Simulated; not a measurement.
The system is NiI2.

```
I Ni
1.0
     1.94600    1.12352    6.54467
    -1.94600    1.12352    6.54467
     0.00000   -2.24705    6.54467
I Ni
2 1
Direct
  0.75000 0.75000 0.75000
  0.25000 0.25000 0.25000
  0.00000 0.00000 0.00000
```

Base run:

| Quantity | Value |
| --- | --- |
| Program | unnamed code |
| Functional | PBEsol |
| Potentials or basis | all-electron LAPW, scalar-relativistic |
| Cutoff | 224 eV |
| Density cutoff | 895 eV |
| Basis error allowed | 0.002 eV/atom |
| k mesh | 8 × 8 × 8 |
| Occupations | fermi-dirac, width 0.05 eV |
| Spin | collinear spin, ferromagnetic start |
| Starting moments | [0.0, 0.0, 1.0] μB |
| Hubbard terms | Ni d U = 8 eV |

Its results: band gap on the k mesh 1.35 eV, indirect (least direct gap 1.69 eV); pressure -0.3 GPa; net moment 2.00 μB per cell; site moments I +0.14; Ni +1.62 μB; largest force 0.550 eV/Å.

**Question.** After a change of settings the same cell gave: band gap on the k mesh 0.90 eV, indirect (least direct gap 1.26 eV); pressure -1.2 GPa; net moment 2.00 μB per cell; site moments I +0.18; Ni +1.51 μB; largest force 0.691 eV/Å. Which change was it?
A. hubbard terms from Ni d U = 8 eV to Ni d U = 6 eV
B. potentials or basis from all-electron LAPW, scalar-relativistic to all-electron LAPW, non-relativistic; hubbard terms from Ni d U = 8 eV to none
C. potentials or basis from all-electron LAPW, scalar-relativistic to all-electron LAPW, inner shells corrected to Dirac's equation; hubbard terms from Ni d U = 8 eV to none
D. potentials or basis from all-electron LAPW, scalar-relativistic to all-electron PAW datasets made for the crystal; hubbard terms from Ni d U = 8 eV to none

**Answer.** A.

Caveats: the magnetic state may not be the lowest; U is the effective U less J, on atomic orbitals that reach past the spheres; spin-orbit coupling is left out, which moves the levels of the heavy elements.

Not every run made on this cell is shown here.

Cost: 11 timed runs behind this (inputs of 3 atoms) took 22 s to 1.7 min of wall time each (median 34 s), on 4 threads of AMD EPYC 7R43 (Zen 3) or Arm Neoverse V1. Of these: PBEsol band structure (5 runs), 22 to 34 s each; PBEsol single point, 38 s. Launch command: `dft run input.yaml --threads 4 --pin off --max-ram 12288MiB --backend cpu --events-out ev --progress --plain --runs-dir out`. The times give a sense of scale, and aren't a controlled comparison. The hosts were shared, and the program was a development build.
